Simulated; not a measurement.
# CdTe: the change of pressure with volume scale

Results calculated with an electronic-structure code, not measured. Free energy against uniform scaling of the volume at fixed shape and fractions; periodic cell, basis, potentials, k mesh and filling as listed.

The cell before it is scaled or strained (space group Cmcm, No. 63):
```
CELL_PARAMETERS angstrom
3.06530 -3.09460 0.00000
3.06530 3.09460 0.00000
0.00000 0.00000 6.09070
ATOMIC_POSITIONS crystal
Cd 0.27703 0.72297 0.75000
Cd 0.72297 0.27703 0.25000
Te 0.76614 0.23386 0.75000
Te 0.23386 0.76614 0.25000
```

Settings of every row: functional PBEsol; dispersion D3(BJ); potentials PAW; wave cutoff 462.59 eV; density cutoff 1850.4 eV; k mesh 6x6x4; k shift 0x0x0; occupations fermi dirac; smearing width 0.05 eV; spin none; SCF threshold exponent -10.

Limits: coarse k mesh, up to 40 meV an atom off; no spin-orbit coupling, which can matter with elements this heavy; the cell comes from a prototype or a list of computed structures and needn't be the stable phase.

| row | volume scale | V (Å³/atom) | pressure (GPa) | energy above lowest point (meV/atom) |
| --- | --- | --- | --- | --- |
| 1 | 0.88 | 25.421 | ? | ? |
| 2 | 0.92 | 26.577 | -1.64 | 2.4 |
| 3 | 0.96 | 27.732 | -3.74 | 22.1 |
| 4 | 1 | 28.888 | -5.35 | 55.2 |
| 5 | 1.04 | 30.043 | -6.55 | 98.3 |
| 6 | 1.08 | 31.199 | -7.44 | 148.9 |
| 7 | 1.12 | 32.354 | -8.12 | 205.1 |

Question: what pressure should row 1 give?

Worked fit of pressure. Take u = (V_r/V)^(2/3) − 1 with V_r = 29.465 Å³ an atom, which is twice the finite (Eulerian) strain; such expansions in the strain, on which the Birch-Murnaghan equation of state is built, carry the rest volume and the bulk modulus. The shown rows have u = 0.07119, 0.04124, 0.01327, -0.01287, -0.0374, -0.06045. Least squares give pressure = −5.988 + 45.868 × u + 193.4 × u² + 288.2 × u³ GPa; a parabola predicts inner rows, each left out in turn, worse (root mean square 0.028 against 0.014 GPa). The rows lie off it by 0.00, 0.01, -0.01, 0.00, 0.01, 0.00. The withheld row has u = 0.10342, so the fit gives −5.988 + 45.868 × (0.10342) + 193.4 × (0.10342)² + 288.2 × (0.10342)³ = 1.14 GPa.

The calculation gave 1.09 GPa. The fit lies 0.05 GPa (4.6 % of the value, 0.54 % of the column's range) above it; its largest miss of a shown row is 0.01 GPa. This row lies beyond the range of the fit.

The other values of row 1: energy above lowest point 0 meV/atom.

Run times: 7 timed runs behind this (inputs of 4 atoms) took 7.8 to 9.9 s of wall time each (median 9.2 s), on one thread of Intel Xeon at 2.3 GHz. The hosts were shared with other jobs. The program was a development build.
